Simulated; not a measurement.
# Calculated with an electronic-structure code: Mo₃Os, settings compared

Launch command:

```bash
dft run input.yaml --threads 1 --pin off --max-ram 2560MiB --backend cpu --events-out ev --progress --plain --runs-dir out
```

input.yaml:

```yaml
crystal:
  lattice:
    - [4.924498, 0.0, 0.0]
    - [0.0, 4.924498, 0.0]
    - [0.0, 0.0, 4.924498]
  atoms:
    - { symbol: Os, position: [0.0, 0.0, 0.0] }
    - { symbol: Os, position: [0.5, 0.5, 0.5] }
    - { symbol: Mo, position: [0.25, 0.0, 0.5] }
    - { symbol: Mo, position: [0.5, 0.75, 0.0] }
    - { symbol: Mo, position: [0.75, 0.0, 0.5] }
    - { symbol: Mo, position: [0.5, 0.25, 0.0] }
    - { symbol: Mo, position: [0.0, 0.5, 0.75] }
    - { symbol: Mo, position: [0.0, 0.5, 0.25] }
  symmetry: { tolerance: 0.0003 }
kpoints:
  mp_grid: { grid: [4, 4, 4], shift: [0, 0, 0] }
magnetization:
  spin_polarized: false
scf:
  occupations: { method: fermi_dirac }
hamiltonian:
  pseudopotentials: { kind: paw }
  xc: pbe
basis:
  ecutwfc: 420
output:
  forces: true
  stress: true
  eigenvalues: true
  write_density: true
  write_potential: true
  elf: true
  volumetric_format: npy
```

Origin of the cell: a database entry, scaled a little.

The smearing width isn't typed, so it takes its default of 0.1 eV.

Output of this run (shortened):

```
Pseudopotentials: kind: paw
Pseudopotential: Os, paw, valence charge 16, recommended cutoff 420 eV (normal), Os.paw
Pseudopotential: Mo, paw, valence charge 14, recommended cutoff 420 eV (normal), Mo.paw
Functional definition: PBE
  exchange = pbe_x(kappa = kappa, mu = beta*pi^2/3)
  correlation = pbe_c(beta = beta)
Crystal: 8 atoms, lattice volume = 119.422 Å³
Basis set: ecut = 420 eV, 2325 PW (Γ), exchange–correlation on 72×72×72 points (8 copies of the dense FFT grid, shifted against one another)
Bands: 70, of which v1, the nominal top of the filled ones, is band 58 counted from 1 (57 counted from 0)
Symmetry: 48 space group operations
Space group: Pm-3n (ITA 223), of the structure as read, at distance tolerance 1.5e-3 Å
k-points: 10 of 64
[… 4 lines left out …]
Initial density: superposition of atomic densities (neutral atoms: chi_scale 0, normalization atom), corrected by the library's trained network
Functional: x = pbe(κ = 0.804, μ = 0.219515), c = pbe(β = 0.066725)
SCF iter   1: F=—  HF=-52504.837803 eV  Δρ=4.58e-3  dr2=3.47e-2
SCF iter   2: F=—  HF=-52504.837220 eV  Δρ=2.43e-3  dr2=8.96e-3
SCF iter   3: F=—  HF=-52504.836655 eV  Δρ=3.48e-4  dr2=9.05e-5
SCF iter   4: F=—  HF=-52504.836613 eV  Δρ=4.66e-5  dr2=2.13e-6
SCF iter   5: F=—  HF=-52504.836613 eV  Δρ=1.15e-5  dr2=1.20e-7
SCF iter   6: F=-52504.836613 eV  HF=-52504.836613 eV  Δρ=2.04e-6  dr2=3.32e-9
SCF 1 converged in 6 iterations: F = -52504.836613 eV  dr2 = 3.32e-9
SCF converged after 6 iterations
Free energy (F): -52504.836613 eV
Harris-Foulkes:  -52504.836613 eV  (|F-HF|=5.09e-10)
Internal energy: -52504.545369 eV  (E = F + TS)
E sigma→0 (E₀):  -52504.690991 eV
Entropy (-TS):   -0.291244 eV (-36.406 meV/atom)
Fermi energy:    22.719036 eV
--- Per-component energies (eV) ---
  E_band       = -431.085619
  E_kinetic    = 3779.984994
  E_local      = -6304.774957  (includes V_loc(G=0)·N_el)
  E_nonlocal   = 854.199436
  E_hartree    = 2235.834514
  E_xc         = -1638.842835
  E_vxc        = -1948.283861  (∫ρ·V_xc dr)
  E_paw        = -37232.147191  (= ΣΔE_a)
  E_vpaw       = -1283.880383  (= ΣTr[D̂ρ^β])
  E_aug_tail   = 0.000095  (compensation charges beyond the density's cutoff)
  E_ewald      = -14198.799424
  E_smearing   = -0.291244  (= −TS)
  Σ components = -52504.836613   (vs F -52504.836613, Δ=0.00e0)
--- Forces (eV/Å), atoms counted from 1 ---
  atom   1  Os     0.000000     0.000000     0.000000
  atom   2  Os     0.000000    -0.000000     0.000000
  atom   3  Mo     0.000000    -0.000000     0.000000
  atom   4  Mo     0.000000    -0.000000     0.000000
  atom   5  Mo    -0.000000     0.000000     0.000000
  atom   6  Mo    -0.000000     0.000000     0.000000
  atom   7  Mo     0.000000     0.000000    -0.000000
  atom   8  Mo     0.000000     0.000000    -0.000000
  max |Σ_I F_I| component: 6.36e-18 eV/Å
--- Stress (GPa, compression-positive) ---
       13.640310       0.000000       0.000000
        0.000000      13.640310       0.000000
        0.000000       0.000000      13.640310
  P = ⅓ Tr σ = 13.6403 GPa (136.403 kbar)
```

The same input was run again with these changes:

1. `basis.ecutwfc` 420 → "700 eV"
2. `kpoints.mp_grid.shift` [0, 0, 0] → [0.5, 0.5, 0.5]; `scf.mixing.preconditioner` default → kerker; typed moments: none
3. `basis.ecutrho_ratio` default → 9; `kpoints.mp_grid.shift` [0, 0, 0] → [0.5, 0.5, 0.5]
4. `scf.max_iter` default → 2

```tsv
run	end	SCF iterations	P (GPa)	max force component (eV/Å)	moment (μB)	ΔE(σ→0) (meV/atom)
base	converged	6	13.64	0.000	–	0
1	converged	6	13.62	0.000	–	-1.68
2	converged	6	11.83	0.000	–	-73.14
3	converged	6	11.83	0.000	–	-73.14
4	SCF not converged	2	–	–	–	–
```

Energies are compared only where functional, datasets, charge and starting cell are the same.

Caveats of the base run: no moments, though an odd count or open d shells may carry them; no spin-orbit coupling, though heavy elements are present; the k mesh is coarse if the cell is a metal.

Time of the base run: 6.4 s of wall time on 1 CPU thread(s) of a shared host, from the program's own first density.
